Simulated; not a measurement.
## Li3LaBi2: what a change of kpoints.mp_grid.kspacing, scf.max_iter does

Computed with a plane-wave PAW code (scalar-relativistic, PAW set soft_2): PBE, no spin polarisation, 420 eV cutoff, k-mesh 3×3×3. These are the settings of the reference run.

Cell:

```
cell
1.0
     0.0000    0.0000   -7.5854
     0.0000   -8.2173    0.0000
    -7.1164    4.1087    0.0000
Li La Bi
9 3 6
Direct
  0.3561 0.3333 0.3333
  0.3561 0.0000 0.6667
  0.3561 0.6667 0.0000
  0.6439 0.3333 0.0000
  0.6439 0.0000 0.3333
  0.6439 0.6667 0.6667
  0.5000 0.3333 0.6667
  0.5000 0.0000 0.0000
  0.5000 0.6667 0.3333
  0.0000 0.6667 0.3333
  0.0000 0.3333 0.6667
  0.0000 0.0000 0.0000
  0.7440 0.3333 0.3333
  0.7440 0.0000 0.6667
  0.7440 0.6667 0.0000
  0.2560 0.3333 0.0000
  0.2560 0.0000 0.3333
  0.2560 0.6667 0.6667
```

The reference run of this cell is solved again as a single point with these keys changed:

| key | reference run | changed run |
| --- | --- | --- |
| kpoints.mp_grid.kspacing | not typed | 0.3 |
| scf.max_iter | not typed | 80 |

Problem. Does this change matter?

Solution. It is refused before the calculation starts. Message: Error: invalid value for `kpoints.mp_grid.kspacing`: mutually exclusive with `grid` — set one or the other
